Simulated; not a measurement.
**WN2: the effect of functional**

Crystal: WN2.

```
W N
1.0
     2.91641    0.00000    0.00000
    -1.45821    2.52569    0.00000
     0.00000    0.00000    3.90111
W N
1 2
Direct
  0.66667 0.33333 0.50000
  0.00000 0.00000 0.18175
  0.00000 0.00000 0.81825
```

The cell comes from a database or a generator and needn't be the stable form of this composition.

Alike in all runs:

```yaml
Program: an electronic-structure code
Task: band structure
Potentials_or_basis: all-electron LAPW, scalar-relativistic
Basis_error_allowed: 0.002 eV/atom
k_mesh: 10 × 10 × 7
Occupations: fermi-dirac, width 0.05 eV
Spin: no spin polarisation
```

```tsv
functional	cutoff	pressure (GPa)	largest force (eV/Å)
PBE	551 eV (chosen from the basis error)	3.4	0.05
LDA	553 eV (chosen from the basis error)	?	?
PBEsol	551 eV (chosen from the basis error)	-6.0	0.02
r2SCAN	551 eV (chosen from the basis error)	-2.5	0.06
```

Question: What does the run with functional LDA give?

Answer: Pressure -12.7 GPa; largest force 0.04 eV/Å.

Wall times with 3 atoms in the input: LDA band structure, 42 s; PBE band structure, 43 s; PBEsol band structure, 44 s; r2SCAN band structure, 47 s. They ran on 2 threads of Arm Neoverse V1. This isn't a like-for-like benchmark. The hosts were shared with other jobs. The program was a development build.
